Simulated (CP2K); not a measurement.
# ZrSe2 (P-3m1) in CP2K: settings compared

Aim: see how the results for ZrSe2 move with the level of theory and the settings. Levels: PBEsol, LDA, r2SCAN. Tasks: band structure.

Program: CP2K 2026.2. These are calculated values, not measurements. Logs are shortened: lines on timing, memory, paths and dates and some standing lists are left out, and cuts for length are marked.

**What was measured.**

From “Stress-Tuned Optical Transitions in Layered 1T-MX2 (M= Hf, Zr, Sn; X= S, Se) Crystals”, 2022, arxiv:2210.12074, for a bulk crystal of ZrSe2: band gap 1.2 eV (indirect).

The results are compared with them further down.

**1. Starting point**

It takes space group P-3m1 (No. 164, trigonal). Conventional cell: a = 3.798 Å, b = 3.798 Å, c = 6.192 Å, α = 90.00°, β = 90.00°, γ = 120.00°. Zr (site symmetry -3m) has 6 Se at 2.68 Å as nearest neighbours. Around Se (site symmetry 3m) lie 3 Zr at 2.68 Å.

**2. Band structure, PBEsol**

zrse2_bands.inp reads:

```
&GLOBAL
  PROJECT zrse2_bands
  RUN_TYPE ENERGY_FORCE
  PRINT_LEVEL LOW
&END GLOBAL
&FORCE_EVAL
  METHOD QS
  STRESS_TENSOR ANALYTICAL
  &DFT
    BASIS_SET_FILE_NAME BASIS_MOLOPT_UZH
    POTENTIAL_FILE_NAME POTENTIAL_UZH
    &MGRID
      CUTOFF 450
      REL_CUTOFF 60
      NGRIDS 5
    &END MGRID
    &QS
      METHOD GPW
      EPS_DEFAULT 1.0E-9
    &END QS
    &KPOINTS
      SCHEME MONKHORST-PACK 8 8 5
      GAMMA_CENTERED T
      SYMMETRY T
      SYMMETRY_BACKEND SPGLIB
    &END KPOINTS
    &SCF
      SCF_GUESS ATOMIC
      EPS_SCF 1.0E-6
      MAX_SCF 100
      ADDED_MOS 15
      CHOLESKY OFF
      EPS_EIGVAL 1.0E-7
      &DIAGONALIZATION ON
        ALGORITHM STANDARD
      &END DIAGONALIZATION
      &MIXING ON
        METHOD BROYDEN_MIXING
        ALPHA 0.4
        BETA 1.5
        NBUFFER 8
      &END MIXING
      &SMEAR ON
        METHOD FERMI_DIRAC
        ELECTRONIC_TEMPERATURE 580.23
      &END SMEAR
    &END SCF
    &XC
      &XC_FUNCTIONAL
        &GGA_X_PBE_SOL
        &END GGA_X_PBE_SOL
        &GGA_C_PBE_SOL
        &END GGA_C_PBE_SOL
      &END XC_FUNCTIONAL
    &END XC
    &PRINT
      &KPOINTS ON
      &END KPOINTS
      &MULLIKEN ON
      &END MULLIKEN
      &MO ON
        ENERGIES T
        OCCUPATION_NUMBERS T
        &EACH
          QS_SCF 0
        &END EACH
        ADD_LAST NUMERIC
      &END MO
      &LOWDIN ON
      &END LOWDIN
      &HIRSHFELD ON
        SHAPE_FUNCTION DENSITY
      &END HIRSHFELD
      &BAND_STRUCTURE
        FILE_NAME bands.bs
        ADDED_MOS 4
        &KPOINT_SET
          UNITS B_VECTOR
          NPOINTS 10
          SPECIAL_POINT GAMMA 0.00000000 0.00000000 0.00000000
          SPECIAL_POINT M 0.50000000 0.00000000 0.00000000
          SPECIAL_POINT K 0.33333333 0.33333333 0.00000000
          SPECIAL_POINT GAMMA 0.00000000 0.00000000 0.00000000
          SPECIAL_POINT A 0.00000000 0.00000000 0.50000000
          SPECIAL_POINT L 0.50000000 0.00000000 0.50000000
          SPECIAL_POINT H 0.33333333 0.33333333 0.50000000
          SPECIAL_POINT A 0.00000000 0.00000000 0.50000000
        &END KPOINT_SET
        &KPOINT_SET
          UNITS B_VECTOR
          NPOINTS 10
          SPECIAL_POINT L 0.50000000 0.00000000 0.50000000
          SPECIAL_POINT M 0.50000000 0.00000000 0.00000000
        &END KPOINT_SET
        &KPOINT_SET
          UNITS B_VECTOR
          NPOINTS 10
          SPECIAL_POINT K 0.33333333 0.33333333 0.00000000
          SPECIAL_POINT H 0.33333333 0.33333333 0.50000000
        &END KPOINT_SET
      &END BAND_STRUCTURE
    &END PRINT
  &END DFT
  &SUBSYS
    &CELL
      A 3.7980000000 0.0000000000 0.0000000000
      B -1.8990000000 3.2891644836 0.0000000000
      C 0.0000000000 0.0000000000 6.1920000000
      PERIODIC XYZ
    &END CELL
    &COORD
      Zr  0.0000000000 0.0000000000 0.0000000000
      Se  1.8990000002 1.0963881611 4.6440000000
      Se  -0.0000000002 2.1927763225 1.5480000000
    &END COORD
    &KIND Zr
      BASIS_SET TZVP-MOLOPT-PBE-GTH-q12
      POTENTIAL GTH-PBE-q12
    &END KIND
    &KIND Se
      BASIS_SET TZVP-MOLOPT-PBE-GTH-q6
      POTENTIAL GTH-PBE-q6
    &END KIND
    &PRINT
      &ATOMIC_COORDINATES ON
      &END ATOMIC_COORDINATES
      &CELL ON
      &END CELL
    &END PRINT
  &END SUBSYS
  &PRINT
    &FORCES ON
    &END FORCES
    &STRESS_TENSOR ON
    &END STRESS_TENSOR
  &END PRINT
&END FORCE_EVAL
```

Potentials or basis: POTENTIAL_UZH Zr GTH-PBE-q12, Se GTH-PBE-q6; TZVP-MOLOPT-PBE-GTH basis.

Command:

```sh
OMP_NUM_THREADS=1 cp2k.psmp -i zrse2_bands.inp -o zrse2_bands.out
```

zrse2_bands.out:

```text

 CP2K| version string:                                       CP2K version 2026.2
 CP2K| Input file name                                           zrse2_bands.inp

 GLOBAL| Force Environment number                                              1
 GLOBAL| Basis set file name                                    BASIS_MOLOPT_UZH
 GLOBAL| Potential file name                                       POTENTIAL_UZH
 GLOBAL| MM Potential file name                                     MM_POTENTIAL
 GLOBAL| Coordinate file name                                      __STD_INPUT__
 GLOBAL| Method name                                                        CP2K
 GLOBAL| Project name                                                zrse2_bands
 GLOBAL| Run type                                                   ENERGY_FORCE
 GLOBAL| FFT library                                                       FFTW3
[... 6 lines left out ...]
 GLOBAL| Total number of message passing processes                             1
 GLOBAL| Number of threads for this process                                    1
 GLOBAL| CPU model name                                                  UNKNOWN

 CELL| Volume [angstrom^3]:                                            77.351992
 CELL| Vector a [angstrom]:       3.798     0.000     0.000   |a| =     3.798000
 CELL| Vector b [angstrom]:      -1.899     3.289     0.000   |b| =     3.798000
 CELL| Vector c [angstrom]:       0.000     0.000     6.192   |c| =     6.192000
 CELL| Angle (b,c), alpha [degree]:                                    90.000000
 CELL| Angle (a,c), beta  [degree]:                                    90.000000
 CELL| Angle (a,b), gamma [degree]:                                   120.000000
 CELL| Numerically orthorhombic:                                              NO
 CELL| Periodicity                                                           XYZ

 CELL_REF| Volume [angstrom^3]:                                        77.351992
 CELL_REF| Vector a [angstrom     3.798     0.000     0.000   |a| =     3.798000
 CELL_REF| Vector b [angstrom    -1.899     3.289     0.000   |b| =     3.798000
 CELL_REF| Vector c [angstrom     0.000     0.000     6.192   |c| =     6.192000
 CELL_REF| Angle (b,c), alpha [degree]:                                90.000000
 CELL_REF| Angle (a,c), beta  [degree]:                                90.000000
 CELL_REF| Angle (a,b), gamma [degree]:                               120.000000
 CELL_REF| Numerically orthorhombic:                                          NO
 CELL_REF| Periodicity                                                       XYZ
[... 10 lines left out ...]

  Total number of            - Atomic kinds:                                   2
                             - Atoms:                                          3
                             - Shell sets:                                     3
                             - Shells:                                        25
                             - Primitive Cartesian functions:                 15
                             - Cartesian basis functions:                     77
                             - Spherical basis functions:                     69

  Maximum angular momentum of- Orbital basis functions:                        3
                             - Local part of the GTH pseudopotential:          2
                             - Non-local part of the GTH pseudopotential:      4

 MODULE QUICKSTEP: ATOMIC COORDINATES IN ANGSTROM

   Atom Kind Element         X             Y             Z       Z(eff)     Mass
      1    1 Zr   40      0.000000      0.000000      0.000000  12.0000  91.2240
      2    2 Se   34      1.899000      1.096388      4.644000   6.0000  78.9600
      3    2 Se   34     -0.000000      2.192776      1.548000   6.0000  78.9600

 SCF PARAMETERS         Density guess:                                    ATOMIC
                        --------------------------------------------------------
                        max_scf:                                             100
[... 7 lines left out ...]
                        --------------------------------------------------------
                        level_shift [a.u.]:                             0.000000
                        added MOs                                        15    0
                        --------------------------------------------------------
                        Mixing method:                            BROYDEN_MIXING
                                                charge density mixing in g-space
                        --------------------------------------------------------
                        Smear method:                                FERMI_DIRAC
                        Electronic temperature [K]:                        580.2
                        Electronic temperature [a.u.]:                  1.84E-03
                        Accuracy threshold:                             1.00E-10
                        --------------------------------------------------------
                        No outer SCF
[... 78 lines left out ...]
    10 Broy./Diag. 0.40E+00    2.1     0.00008684       -65.5367627995  5.60E-04
    11 Broy./Diag. 0.40E+00    2.1     0.00002073       -65.5364462124  3.17E-04
    12 Broy./Diag. 0.40E+00    2.1     0.00002454       -65.5362221544  2.24E-04
    13 Broy./Diag. 0.40E+00    2.0     0.00000254       -65.5362217136  4.41E-07
    14 Broy./Diag. 0.40E+00    2.0     0.00000283       -65.5362239620 -2.25E-06
    15 Broy./Diag. 0.40E+00    2.1     0.00000066       -65.5362312593 -7.30E-06

  *** SCF run converged in    15 steps ***

  Electronic density on regular grids:        -23.9999999999        0.0000000001
  Core density on regular grids:               23.9999999679       -0.0000000321
  Total charge density on r-space grids:       -0.0000000320
  Total charge density g-space grids:          -0.0000000320

  Overlap energy of the core charge distribution:               0.00000000003279
  Self energy of the core charge distribution:               -124.96108335391058
  Core Hamiltonian energy:                                     27.75141484680869
  Hartree energy:                                              41.59787757403964
  Exchange-correlation energy:                                 -9.92441397794028
  Electronic entropic energy:                                  -0.00002634891747
  Fermi energy:                                                 0.20602345072022

  Total energy:                                               -65.53623125931767
  Total energy (extrapolated to T->0):                        -65.53621808485894

 MO| EIGENVALUES AND OCCUPATION NUMBERS FOR K POINT 1
 MO|
 MO|  Index      Eigenvalue [a.u.]        Eigenvalue [eV]             Occupation
 MO|      1              -1.606026             -43.702188               2.000000
 MO|      2              -0.804875             -21.901755               2.000000
 MO|      3              -0.802821             -21.845870               2.000000
 MO|      4              -0.801259             -21.803376               2.000000
 MO|      5              -0.244448              -6.651775               2.000000
 MO|      6              -0.238411              -6.487485               2.000000
[... 453 lines left out ...]
 MO|     26               0.736548              20.042488               0.000000
 MO|     27               0.751584              20.451644               0.000000
 MO| Sum:                                                              24.000000
 MO| E(Fermi):            0.206023 a.u.          5.606183 eV

 [... the levels of further k-points ...]

 !-----------------------------------------------------------------------------!
                     Mulliken Population Analysis

 #  Atom  Element  Kind  Atomic population                           Net charge
       1     Zr       1         12.037817                             -0.037817
       2     Se       2          5.981092                              0.018908
       3     Se       2          5.981091                              0.018909
 # Total charge                             24.000000                 -0.000000

 !-----------------------------------------------------------------------------!

 !-----------------------------------------------------------------------------!
                           Hirshfeld Charges

  #Atom  Element  Kind  Ref Charge     Population                    Net charge
      1       Zr     1      12.000         11.776                         0.224
      2       Se     2       6.000          6.112                        -0.112
      3       Se     2       6.000          6.112                        -0.112

  Total Charge                                                           -0.000
 !-----------------------------------------------------------------------------!

 LOWDIN POPULATION ANALYSIS

 #  Atom  Element  Kind  Atomic population                           Net charge
       1     Zr       1         13.095659                             -1.095659
       2     Se       2          5.452171                              0.547829
       3     Se       2          5.452171                              0.547829
 # Total charge                             24.000000                 -0.000000

 KPOINTS| Band Structure Calculation
 KPOINTS| Number of k-point sets                                               3
 KPOINTS| Number of added MOs/bands                                            4
 KPOINTS| Number of k-points in set    1                                      71
 KPOINTS| In units of b-vector [2pi/Bohr]
 KPOINTS| Special point     1       GAMMA     0.000000     0.000000     0.000000
 KPOINTS| Special point     2           M     0.500000     0.000000     0.000000
 KPOINTS| Special point     3           K     0.333333     0.333333     0.000000
 KPOINTS| Special point     4       GAMMA     0.000000     0.000000     0.000000
 KPOINTS| Special point     5           A     0.000000     0.000000     0.500000
 KPOINTS| Special point     6           L     0.500000     0.000000     0.500000
 KPOINTS| Special point     7           H     0.333333     0.333333     0.500000
 KPOINTS| Special point     8           A     0.000000     0.000000     0.500000
 KPOINTS| Number of k-points in set    2                                      11
 KPOINTS| In units of b-vector [2pi/Bohr]
 KPOINTS| Special point     1           L     0.500000     0.000000     0.500000
 KPOINTS| Special point     2           M     0.500000     0.000000     0.000000
 KPOINTS| Number of k-points in set    3                                      11
 KPOINTS| In units of b-vector [2pi/Bohr]
 KPOINTS| Special point     1           K     0.333333     0.333333     0.000000
 KPOINTS| Special point     2           H     0.333333     0.333333     0.500000

 ENERGY| Total FORCE_EVAL ( QS ) energy [hartree]            -65.536233213400095

 FORCES| Atomic forces [hartree/bohr]
 FORCES|   Atom     x               y               z               |f|
 FORCES|      1 -2.80192013E-09  2.34929222E-08 -1.28176639E-08   2.69083753E-08
 FORCES|      2  7.67243849E-09 -4.14196564E-08 -6.23116941E-03   6.23116941E-03
 FORCES|      3 -4.54853862E-09  1.75690534E-08  6.23118442E-03   6.23118442E-03
 FORCES| Sum     3.21979740E-10 -3.57680752E-10  2.18603801E-09
 FORCES| Total atomic force                                       2.23838527E-09

 STRESS| Analytical stress tensor [bar]
 STRESS|                        x                   y                   z
 STRESS|      x       -4.43725962274E+03   1.07339649308E-01  -1.53236838860E-03
 STRESS|      y        1.07339649308E-01  -4.43717641421E+03   1.94860041686E-01
 STRESS|      z       -1.53236838860E-03   1.94860041686E-01   1.75982144498E+04
 STRESS| 1/3 Trace                                             2.90792613762E+03
 STRESS| Determinant                                           3.46489550294E+11

 STRESS| Eigenvectors and eigenvalues of the analytical stress tensor [bar]
 STRESS|                        1                   2                   3
 STRESS| Eigenvalues  -4.43733313947E+03  -4.43710289920E+03   1.75982144515E+04
 STRESS|      x           0.825042779141      0.565070272256     -0.000000069498
 STRESS|      y          -0.565070272234      0.825042779109      0.000008843049
 STRESS|      z           0.000005054283     -0.000007256622      0.999999999961
```

Run time: 38 s. Hardware: 1 thread of Arm Neoverse V2, shared host; peak memory 0.38 GiB.

Results:

```yaml
Free_energy: -1783.3316 eV
Pressure: 0.3 GPa
Largest_force: 0.320 eV/Å
Band_gap_on_the_k_mesh: 0.34 eV, indirect (least direct gap 1.02 eV)
Band_gap_along_the_path: 0.29 eV, indirect (least direct gap 1.02 eV)
Mulliken_charges: Zr -0.04; Se +0.02 e
Hirshfeld_charges: Zr +0.22; Se -0.11 e
```

Forces in eV/Å, atoms in the order of the input:
```
Zr   0.000  0.000  0.000
Se   0.000  0.000 -0.320
Se   0.000  0.000  0.320
```

Levels at the corners of the path, in eV from the valence-band top:
```tsv
point	band 10	band 11	band 12	band 13	band 14	band 15
Γ	-0.05	-0.05	-0.01	1.01	1.01	1.55
M	-2.56	-2.17	-1.37	0.50	2.56	2.91
K	-2.36	-2.36	-1.75	1.67	2.63	2.63
Γ	-0.05	-0.05	-0.01	1.01	1.01	1.55
A	-2.13	-0.22	-0.22	0.98	0.98	1.93
L	-2.59	-1.05	-0.98	0.29	2.56	2.89
H	-2.40	-2.04	-2.04	1.75	2.21	2.21
A	-2.13	-0.22	-0.22	0.98	0.98	1.93
L	-2.59	-1.05	-0.98	0.29	2.56	2.89
M	-2.56	-2.17	-1.37	0.50	2.56	2.91
K	-2.36	-2.36	-1.75	1.67	2.63	2.63
H	-2.40	-2.04	-2.04	1.75	2.21	2.21
```

Caveat: Mulliken charges move with the basis; the potentials were made for another functional, which shifts forces and pressure; this functional lacks dispersion, which binds the layers, so the pressure and a relaxed spacing across them are unreliable; the basis of atomic orbitals isn't converged, which shifts pressures, moduli and gaps.

[end of part 1 of 3]
